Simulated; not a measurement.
The cell is COD entry 1523398, as deposited and not checked against the literature; nothing was relaxed.

Input and log of a run on NbRu: DFT, PBE, all-electron LAPW, scalar-relativistic.

```yaml
crystal:
  lattice:
    - [3.184, 0.0, 0.0]
    - [0.0, 3.184, 0.0]
    - [0.0, 0.0, 3.184]
  atoms:
    - { symbol: Nb, position: [0.0, 0.0, 0.0] }
    - { symbol: Ru, position: [0.5, 0.5, 0.5] }
kpoints:
  mp_grid: { grid: [10, 10, 10] }
  band_path:
    path:
      - [0.0, 0.0, 0.0]
      - [0.0, 0.5, 0.0]
      - [0.5, 0.5, 0.0]
      - [0.0, 0.0, 0.0]
      - [0.5, 0.5, 0.5]
      - [0.0, 0.5, 0.0]
      - [0.5, 0.5, 0.5]
      - [0.5, 0.5, 0.0]
    npoints: 8
scf:
  occupations: { method: fermi_dirac, width: 0.05 }
hamiltonian:
  xc: pbe
  pseudopotentials: { kind: all_electron, lapw: { basis_error: 0.00025 } }
output:
  forces: true
  stress: true
  eigenvalues: true
  populations: true
  dos: { projected: true, de: 0.2, e_range: [-14, 8] }
```

What the program printed:

```
Nb: projections on atomic orbitals take those of the free atom 1s2 2s2 2p6 3s2 3p6 3d10 4s2 4p6 4d4 5s1, of charge +0.00 (hamiltonian.pseudopotentials.projection_atoms)
Ru: projections on atomic orbitals take those of the free atom 1s2 2s2 2p6 3s2 3p6 3d10 4s2 4p6 4d7 5s1, of charge +0.00 (hamiltonian.pseudopotentials.projection_atoms)
LAPW: plane waves up to 8.640 Å⁻¹, error target 2.5e-4 eV per atom; small_component_spin mean_spin; Nb in spheres of 1.353 Å, 31 of its electrons in bands, Dirac shells []; Ru in spheres of 1.405 Å, 26 of its electrons in bands, Dirac shells []
Engine: dft
Pseudopotentials: kind: all_electron
Pseudopotential: Nb, LAPW, valence charge 31, Koelling and Harmon's equation, gaussian nucleus
Pseudopotential: Ru, LAPW, valence charge 26, Koelling and Harmon's equation, gaussian nucleus
Functional definition: PBE
  parameter kappa = 0.804
  parameter beta = 0.06672455060314922
  exchange = pbe_x(kappa = kappa, mu = beta*pi^2/3)
  correlation = pbe_c(beta = beta)
Crystal: 2 atoms, lattice volume = 32.279 Å³
Basis set: ecut = 284.4437621744591 eV, 365 PW (Γ), exchange–correlation at level 2
Bands: 35, of which v1, the nominal top of the filled ones, is band 29 counted from 1 (28 counted from 0)
Symmetry: 48 space group operations
Space group: Pm-3m (ITA 221), of the structure as read, at distance tolerance 3.2e-5 Å
k-points: 56 of 1000
Non-local potential: Nb, projectors of the file, none
Non-local potential: Ru, projectors of the file, none
Initial density: superposition of atomic densities (chi_scale 0.1, normalization cell, long waves kept (reshape's long-wave potential 0.00 eV rms))
Initial wavefunctions: plane waves of lowest kinetic energy (no species holds an atomic orbital)
Functional: x = pbe(κ = 0.804, μ = 0.2195149727645171), c = pbe(β = 0.06672455060314922)
iter 1 solved again at ethr=1.79e-3 eV; its pass at ethr=1.00e-1 eV (dr2=1.02e0 eV) is discarded
SCF iter   1: F=—  HF=-227242.381142 eV  |F-HF|=—  |Δ(HF+E_count)|=         —  Δρ=5.43e-2  dr2=1.02e0  ethr=1.79e-3  ⟨swp⟩=2.1  Hψ=12055  notcnv=0
preconditioner: auto → Kerker (q_TF=auto, 3.000 Å⁻¹)  [metal: Δε(μ)=0.027 eV  Ē_g=7.383 eV  σ=0.050 eV  W_gap=0.13  n_scr=18 (ndim 8)  ℏωp=23.6 eV  f_vac=0.000  D(μ)=3.10/eV (n_scr^D=32)]
SCF iter   2: F=—  HF=-227241.389392 eV  |F-HF|=—  |Δ(HF+E_count)|=   9.92e-1  Δρ=3.79e-2  dr2=8.54e-1  ethr=1.79e-3  ⟨swp⟩=2.0  Hψ=5753  notcnv=0
SCF iter   3: F=—  HF=-227241.644744 eV  |F-HF|=—  |Δ(HF+E_count)|=   2.55e-1  Δρ=4.55e-2  dr2=1.03e0  ethr=1.50e-3  ⟨swp⟩=2.0  Hψ=5324  notcnv=0  recentre
SCF iter   4: F=—  HF=-227241.253825 eV  |F-HF|=—  |Δ(HF+E_count)|=   3.91e-1  Δρ=1.64e-2  dr2=1.47e-1  ethr=1.50e-3  ⟨swp⟩=2.0  Hψ=5320  notcnv=0
iter 5 solved again at ethr=8.49e-6 eV; its pass at ethr=2.58e-4 eV (dr2=4.84e-3 eV) is discarded
SCF iter   5: F=—  HF=-227241.242465 eV  |F-HF|=—  |Δ(HF+E_count)|=         —  Δρ=3.80e-3  dr2=4.83e-3  ethr=8.49e-6  ⟨swp⟩=2.0  Hψ=9810  notcnv=0
the basis was enlarged: its passes take 1.4 MiB over the memory plan, 1 of 1 planned eigensolver slots
SCF iter   6: F=—  HF=-227241.244184 eV  |F-HF|=—  |Δ(HF+E_count)|=   1.72e-3  Δρ=1.87e-3  dr2=2.25e-3  ethr=8.48e-6  ⟨swp⟩=2.0  Hψ=5795  notcnv=0
SCF iter   7: F=—  HF=-227241.243895 eV  |F-HF|=—  |Δ(HF+E_count)|=   2.89e-4  Δρ=5.71e-4  dr2=1.93e-4  ethr=3.94e-6  ⟨swp⟩=2.0  Hψ=5794  notcnv=0
SCF iter   8: F=—  HF=-227241.243871 eV  |F-HF|=—  |Δ(HF+E_count)|=   2.39e-5  Δρ=1.31e-4  dr2=1.00e-5  ethr=3.38e-7  ⟨swp⟩=2.0  Hψ=5795  notcnv=0
SCF iter   9: F=—  HF=-227241.243869 eV  |F-HF|=—  |Δ(HF+E_count)|=   2.29e-6  Δρ=2.61e-5  dr2=2.87e-7  ethr=1.75e-8  ⟨swp⟩=2.0  Hψ=5795  notcnv=0
SCF iter  10: F=—  HF=-227241.243869 eV  |F-HF|=—  |Δ(HF+E_count)|=   1.75e-8  Δρ=1.46e-5  dr2=1.11e-7  ethr=5.03e-10  ⟨swp⟩=2.0  Hψ=5795  notcnv=0
SCF iter  11: F=-227241.243869 eV  HF=-227241.243869 eV  |F-HF|=7.57e-9  |Δ(HF+E_count)|=   1.32e-8  Δρ=3.21e-6  dr2=3.89e-9  ethr=1.94e-10  ⟨swp⟩=2.0  Hψ=5795  notcnv=0
SCF 1 converged in 11 iterations: F = -227241.243869 eV  dr2 = 3.89e-9
NSCF: frozen V_eff on 57 k-points
SCF converged after 11 iterations
Free energy (F): -227241.243869 eV
Harris-Foulkes:  -227241.243869 eV  (|F-HF|=7.57e-9)
Internal energy: -227241.214391 eV  (E = F + TS)
E sigma→0 (E₀):  -227241.229130 eV
Entropy (-TS):   -0.029478 eV (-14.739 meV/atom)
Fermi energy:    22.656040 eV
--- Per-component energies (eV) ---
  E_band       = -7026.189551
  E_kinetic    = 235751.401250
  E_xc         = -6881.006148
  E_electrostatic = -456111.609493  (all electrons and nuclei)
  E_smearing   = -0.029478  (= −TS)
  E_closure    = 0.000000  (closes the sum)
  E_atoms      = -227221.492013  (free atoms, spherical and without spin; not in F)
  Σ components = -227241.243869   (vs F -227241.243869, Δ=0.00e0)
  Basis errors (estimates in eV, not in F): energy 5.9e-5 per atom: plane waves 4.8e-5 (2.5e-5 summed), levels above the bands 6.6e-75, relativity 1.6e-8, radial functions 1.1e-5, core shells 2.4e-7; eigenvalues (radial functions only) 8.0e-7; not estimated: angular momenta, meshes, grids; target (lapw.basis_error) 2.5e-4; muffin-tin radii Nb 1.353 Å, Ru 1.405 Å
--- Forces (eV/Å), atoms counted from 1 ---
  atom   1  Nb    -0.00000000     0.00000000    -0.00000000
  atom   2  Ru    -0.00000000     0.00000000    -0.00000000
  max |Σ_I F_I| component: 1.97e-29 eV/Å
--- Stress (GPa, compression-positive) ---
       -2.191437       0.000000       0.000000
        0.000000      -2.191437       0.000000
        0.000000       0.000000      -2.191437
  P = ⅓ Tr σ = -2.1914 GPa (-21.914 kbar)
--- Band table (eV; the first three rows and the last of 56) ---
  k-point 0: bands = ["-413.4100", "-321.2925", "-321.2925", "-321.2925", "-247.2580", "-247.2580", "-247.2226", "-247.2226", "-247.2226", "-170.8820", "-170.8820", "-170.8761", "-170.8761", "-170.8761", "-50.4203", "-32.9376", "-20.3909", "-20.3909", "-20.3909", "-8.8155", "-8.8155", "-8.8155", "15.1311", "17.0294", "17.0294", "20.3940", "20.3940", "20.3940", "23.4771", "23.4771", "26.0054", "26.0054", "26.0054", "30.9572", "30.9572"]
  k-point 1: bands = ["-413.4100", "-321.2925", "-321.2925", "-321.2925", "-247.2580", "-247.2580", "-247.2226", "-247.2226", "-247.2226", "-170.8820", "-170.8820", "-170.8761", "-170.8761", "-170.8761", "-50.4197", "-32.9354", "-20.3990", "-20.3895", "-20.3895", "-8.8534", "-8.8149", "-8.8149", "15.3417", "17.1347", "17.1975", "20.3792", "20.3792", "20.4644", "23.2443", "23.5623", "25.4673", "25.4673", "25.8656", "30.3351", "31.7248"]
  k-point 2: bands = ["-413.4100", "-321.2925", "-321.2925", "-321.2925", "-247.2580", "-247.2580", "-247.2226", "-247.2226", "-247.2226", "-170.8820", "-170.8820", "-170.8761", "-170.8761", "-170.8761", "-50.4179", "-32.9294", "-20.4203", "-20.3859", "-20.3859", "-8.9517", "-8.8133", "-8.8133", "15.9392", "17.4452", "17.6490", "20.3557", "20.3557", "20.6645", "22.6157", "23.7794", "24.4169", "24.4169", "25.4887", "28.9621", "33.4565"]
  k-point 55: bands = ["-413.4100", "-321.2925", "-321.2925", "-321.2925", "-247.2580", "-247.2580", "-247.2226", "-247.2226", "-247.2226", "-170.8820", "-170.8820", "-170.8761", "-170.8761", "-170.8761", "-50.4005", "-32.8506", "-20.4678", "-20.4678", "-20.4678", "-9.1258", "-9.1258", "-9.1258", "19.2405", "19.2405", "19.2405", "19.8075", "19.8075", "19.8075", "22.4803", "22.4803", "25.9721", "25.9721", "29.6668", "32.3485", "32.3485"]
--- Löwdin populations: 2 sites ---
  site symbol       q [e]
     0     Nb     40.8642
     1     Ru     43.9822
  spilling = 0.001806 (of n_electrons = 85.000000)
```

Spin polarisation is left out, and whether a magnetic state lies lower isn't shown here.

The run behind this (2 atoms in its input) took 17 s of wall time on one thread (processor not recorded). The program was a development build.
